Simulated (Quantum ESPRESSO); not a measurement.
KCeS2:

```xyz
4
Lattice="2.1179 1.2228 7.3251 -2.1179 1.2228 7.3251 0.0000 -2.4456 7.3251" Properties=species:S:1:pos:R:3 pbc="T T T"
Ce    0.0000    0.0000    0.0000
K     0.0000    0.0000   10.9876
S     0.0000    0.0000   16.1764
S     0.0000    0.0000    5.7989
```

The cell is a database's computed one.

* Program: Quantum ESPRESSO 7.5
* Task: Hubbard U by linear response
* Functional: PBE
* Potentials or basis: SSSP 1.3 efficiency PBE
* Cutoff: 816 eV
* Density cutoff: 6531 eV
* k mesh: 4 × 4 × 4
* Occupations: cold, width 0.136 eV
* Spin: collinear spin, ferromagnetic start
* Starting moments: [1.0, 0.0, 0.0, 0.0] μB
* Hubbard terms: Ce f U = 6 eV
* Start of the occupations: default
* Hubbard projectors: ortho-atomic
* Mixing beta: 0.3
* Most SCF iterations: 120
* SCF threshold: 8e-10 Ry
* q mesh: 1 × 1 × 1

The first run showed a gap, so the response started from a second, tighter run with fixed occupations.

Q: What Hubbard parameters does linear response give?

A: U = 2.65 eV on Ce 4f. The values belong to these projectors, potentials and this ground state, and don't carry over to other codes.

Hubbard U from linear response:
| site | manifold | U (eV) |
| --- | --- | --- |
| 1 | Ce-4f | 2.65 |
On the first site the bare response is -0.032 and the screened one -0.030 eV⁻¹.

Eigenvalues of the final occupation matrices:
```
   site  spin  trace                         eigenvalues
Ce 1 4f     1   1.04  0.00 0.00 0.00 0.01 0.01 0.01 1.00
Ce 1 4f     2   0.06  0.00 0.00 0.00 0.01 0.01 0.01 0.02
```

Caveat: the k mesh is coarse (spacing up to 0.43 Å⁻¹), so the values aren't converged; the magnetic or orbital state may not be the lowest; the computed U isn't converged in cell size; this smearing can shift energies of a crystal with a gap; spin-orbit coupling is left out, which moves the levels of the heavy elements.

Run time: the Quantum ESPRESSO run behind this (4 atoms in its input) took 36 min of wall time on one thread of Arm Neoverse V1. The host was shared, so the time is rough.
